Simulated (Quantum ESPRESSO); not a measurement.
Runs of Quantum ESPRESSO 7.5 on TlCl. It takes space group Pm-3m (No. 221, cubic). The conventional cell has a = 3.834 Å, b = 3.834 Å, c = 3.834 Å, α = 90.00°, β = 90.00°, γ = 90.00°. Around Tl (site symmetry m-3m) lie 8 Cl at 3.32 Å. Cl (site symmetry m-3m) has 8 Tl at 3.32 Å as nearest neighbours. 

```csv
level,potentials or basis,k mesh,mesh quality,gap on the mesh (eV),pressure (GPa)
PBE,PseudoDojo 0.4.1 SR PBE standard,10 × 10 × 10,not flagged,2.08,1.2
PBE,PseudoDojo 0.4.1 SR PBE standard,8 × 8 × 8,not flagged,2.08,1.2
PBE,PseudoDojo 0.4.1 SR PBE standard,2 × 2 × 2,coarse,1.98,(a)
PBEsol,PseudoDojo 0.4.1 SR PBEsol standard,"6 × 6 × 6, shifted",not flagged,-,-1.4
PBE,PseudoDojo 0.4.1 SR PBE standard,6 × 6 × 6,not flagged,2.08,1.2
```

Alike in all rows: task dielectric tensor; no spin polarisation; cell as given; cutoff (eV) 844; smearing fermi-dirac 0.05 eV.

Question: Fill in the values left out.

Answer: (a) 4.4.

Caveats: some runs use coarse meshes; spin-orbit coupling is left out, which as a rule narrows the gap of such compounds by several tenths of an eV (some runs); on a mesh that holds Γ this program's dielectric tensor can be off by some percent beyond the error of the mesh (some runs); the cell is more than 3 GPa from zero pressure, which shifts response properties (some runs).

A k mesh can miss the band edges, and the runs leave out spin-orbit coupling on Tl.

Timing: 5 timed runs behind this (inputs of 2 atoms) took 61 s to 11 min of wall time each (median 4.3 min), on one thread of Intel Xeon at 2.5 GHz (Skylake/Cascade Lake). The hosts were shared with other jobs.
